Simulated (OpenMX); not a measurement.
CuO (Tenorite) in OpenMX: the effect of biaxial strain

Crystal: CuO (Tenorite).

```
Cu O
1.0
     2.25086   -1.64486    0.00000
     2.25086    1.64486    0.00000
    -0.82613    0.00000    5.05944
Cu O
2 2
Cartesian
  0.7124 -0.8119 2.5297
  1.1254 0.8119 0.0000
  1.5764 0.2727 3.8133
  1.9895 -0.2727 1.2836
```

Alike in all runs:

| Quantity | Value |
| --- | --- |
| Program | OpenMX 3.8.5 |
| Task | band structure |
| Functional | PBE |
| Potentials or basis | OpenMX 2013 PBE set, Cu6.0H-s3p2d2, O6.0-s2p2d1, grid cutoff 500 Ry |
| k mesh | 7 × 7 × 5 |
| Occupations | fermi-dirac, width 0.05 eV |
| Spin | no spin polarisation |

| biaxial strain | pressure (GPa) | largest force (eV/Å) |
| --- | --- | --- |
| -4 % | ? | ? |
| -2 % | 16.4 | 0.91 |
| 0 % | 8.6 | 0.80 |
| 2 % | 2.2 | 0.74 |
| 4 % | -3.3 | 0.71 |

Q: What does the run with biaxial strain -4 % give?

A: Pressure 25.6 GPa; largest force 1.01 eV/Å.

Worked out: A parabola through the other rows of the pressure, of slope -4.71 GPa per % there, extrapolates to 25.2 GPa, against the run's 25.6. A parabola through the other rows of the largest force, of slope -0.083 eV/Å per % there, extrapolates to 1.05 eV/Å, against the run's 1.01.

Caveats: the basis of atomic orbitals isn't converged, which shifts pressures, moduli and gaps; the run has no spin polarisation; forces of over 1 eV/Å show positions far from the minimum, so gaps and moduli don't describe the material at rest (some runs).

Cost: 5 timed runs behind this (PBE band structure; inputs of 4 atoms) took 2.6 to 2.9 min of wall time each (median 2.7 min), on one thread of Arm Neoverse V1. Launch command: `openmx CuO.dat -nt 1 > CuO.std`. The hosts were shared with other jobs.
